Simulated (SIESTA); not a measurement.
## NdTe under changes of volume

One of the cells (31.308 Å³/atom); the others are scaled copies at fixed shape and fractional positions:

```xyz
2
Lattice="0.0000 3.1517 3.1517 3.1517 0.0000 3.1517 3.1517 3.1517 0.0000" Properties=species:S:1:pos:R:3 pbc="T T T"
Nd    0.0000    0.0000    0.0000
Te    3.1517    3.1517    3.1517
```

| Property | Result |
| --- | --- |
| Program | SIESTA 5.4.2 |
| Functional | PBE |
| Potentials or basis | PseudoDojo 0.4 standard with PseudoDojo 3+ lanthanides (4f in the core) (PBE files) |
| Basis | DZP (energy shift 0.002 Ry; radii capped at 9.5 bohr) |
| Grid cutoff | 800 Ry |
| Energy shift | 0.002 Ry |
| k mesh | 7 × 7 × 7 |
| Occupations | fermi-dirac, width 0.05 eV |
| Spin | collinear spin, ferromagnetic start |
| Starting moments | [3.0, 0.0] μB |

| volume (Å³/atom) | energy over the lowest point (meV/atom) | pressure (GPa) |
| --- | --- | --- |
| 28.852 | 88.85 | 8.9 |
| 29.466 | ? | ? |
| 30.080 | 35.73 | 5.2 |
| 31.308 | 7.64 | 2.2 |
| 31.921 | 1.66 | 1.0 |
| 32.535 | 0.00 | -0.1 |

Task: What does the run at 29.466 Å³/atom give?

Result: Energy over the lowest point 58.72 meV/atom; pressure 6.9 GPa.

Worked out: A Birch-Murnaghan fit of order 3 (a polynomial in V^(-2/3)) to the other rows has its minimum at 32.45 Å³/atom with B0 = V·E''(V) = 57 GPa and B' = 4.5. It gives 58.80 meV/atom at 29.466 Å³/atom, against the run's 58.72, and -dE/dV = 6.9 GPa, against 6.9.

Energies are extrapolated to zero smearing.

Caveats: the magnetic or orbital state may not be the lowest; semicore shells carry a single zeta, which can move pressures by several GPa and volumes by a few percent; the basis of atomic orbitals isn't converged, which shifts pressures, moduli and gaps.

Run times: 6 timed runs behind this (PBE single point; inputs of 2 atoms) needed 1.9 to 2.2 min of wall time each (median 2.1 min), on one thread of Arm Neoverse V1. Launch command of the longest: `siesta NdTe.fdf > NdTe.out 2>&1`. The hosts were shared with other jobs.
